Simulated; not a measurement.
Polymorphs and borrowed structures of K2TeCl6

K2TeCl6 was placed in 7 structures, taken from a database of computed structures, borrowed from other compounds or built from prototypes, and relaxed with PBEsol and then r2SCAN+rVV10, symmetry kept. Energies are static, from a final single point; gaps are the least over its mesh and special points. Computed values for non-magnetic cells; some structures come from databases, others from prototypes and may be hypothetical.

```json
{"start": "Ce2ZrO6 type (No. 71)", "ends in": "Immm", "volume (Å³/atom)": "28.04", "energy, r2SCAN+rVV10 (meV/atom)": "167", "gap, r2SCAN+rVV10 (eV)": "1.60", "shaken (PBEsol)": "not tested"}
{"start": "K2TiF6 type (No. 164)", "ends in": "P-3m1", "volume (Å³/atom)": "27.64", "energy, r2SCAN+rVV10 (meV/atom)": "11", "gap, r2SCAN+rVV10 (eV)": "2.52", "shaken (PBEsol)": "not tested"}
{"start": "K2ReF6 type (No. 164)", "ends in": "P-3m1", "volume (Å³/atom)": "27.64", "energy, r2SCAN+rVV10 (meV/atom)": "12", "gap, r2SCAN+rVV10 (eV)": "2.52", "shaken (PBEsol)": "not tested"}
{"start": "Ba2ZnF6 type (No. 139)", "ends in": "I4/mmm", "volume (Å³/atom)": "31.38", "energy, r2SCAN+rVV10 (meV/atom)": "234", "gap, r2SCAN+rVV10 (eV)": "metal", "shaken (PBEsol)": "not tested"}
{"start": "database cell Fm-3m (9 atoms)", "ends in": "Fm-3m", "volume (Å³/atom)": "28.08", "energy, r2SCAN+rVV10 (meV/atom)": "0", "gap, r2SCAN+rVV10 (eV)": "2.60", "shaken (PBEsol)": "not tested"}
{"start": "V2CuO6 type (No. 2)", "ends in": "P-1", "volume (Å³/atom)": "31.21", "energy, r2SCAN+rVV10 (meV/atom)": "247", "gap, r2SCAN+rVV10 (eV)": "1.42", "shaken (PBEsol)": "not tested"}
{"start": "Li2ZrF6 type (No. 162)", "ends in": "P-31m", "volume (Å³/atom)": "31.62", "energy, r2SCAN+rVV10 (meV/atom)": "67", "gap, r2SCAN+rVV10 (eV)": "3.26", "shaken (PBEsol)": "not tested"}
```
Energies count from the lowest cell; the last column tells what a randomly displaced small cell does when relaxed without symmetry, which tests only the distortions that fit it.

Of the symmetric cells the lowest is the one started from database cell Fm-3m (9 atoms), which ends in Fm-3m (No. 225), 11 meV an atom below the next (K2TiF6 type (No. 164)). Other structures, not tried here, could lie lower.

The start from K2ReF6 type (No. 164) relaxes into the same structure as K2TiF6 type (No. 164).

The cells in order of energy (the first three):
- database cell Fm-3m (9 atoms): Fm-3m, 28.08 Å³ an atom. K is surrounded by 12 Cl at 3.55 Å; Te is surrounded by 6 Cl at 2.54 Å; Cl is surrounded by 1 Te at 2.54 Å and 4 K at 3.55 Å.
- K2TiF6 type (No. 164): P-3m1, 27.64 Å³ an atom. Around K lie 12 Cl at 3.39–3.56 Å; around Te lie 6 Cl at 2.54 Å; around Cl lie 1 Te at 2.54 Å and 4 K at 3.39–3.56 Å.
- Li2ZrF6 type (No. 162): P-31m, 31.62 Å³ an atom. K has 6 Cl at 3.09 Å; Te has 6 Cl at 2.55 Å; Cl has 1 Te at 2.55 Å and 2 K at 3.09 Å.

The lowest symmetric cell:
```
K Te Cl
1.0
     0.00000    5.01799    5.01799
     5.01799    0.00000    5.01799
     5.01799    5.01799    0.00000
K Te Cl
2 1 6
Direct
  0.75000 0.75000 0.75000
  0.25000 0.25000 0.25000
  0.00000 0.00000 0.00000
  0.25279 0.25279 0.74721
  0.74721 0.25279 0.74721
  0.25279 0.74721 0.74721
  0.74721 0.74721 0.25279
  0.25279 0.74721 0.25279
  0.74721 0.25279 0.25279
```

No spin-orbit coupling is included; it can move band edges with weight on the heavy atoms by tenths of an eV.

Wall-clock times with 9 atoms in the input: r2SCAN+rVV10 single point (7 runs), 12 to 93 s each; PBEsol relaxation (7 runs), 29 s to 2.7 min each; r2SCAN+rVV10 relaxation (7 runs), 47 s to 5 min each. They ran on 4 threads of various AMD EPYC and Intel Xeon processors. Launch command: `dft run input.yaml --threads 4 --pin off --max-ram 4608MiB --backend cpu --events-out ev --progress --plain --runs-dir out`. Each time covers all that its run computed. The hosts were shared, so the times are rough. The program was a development build.
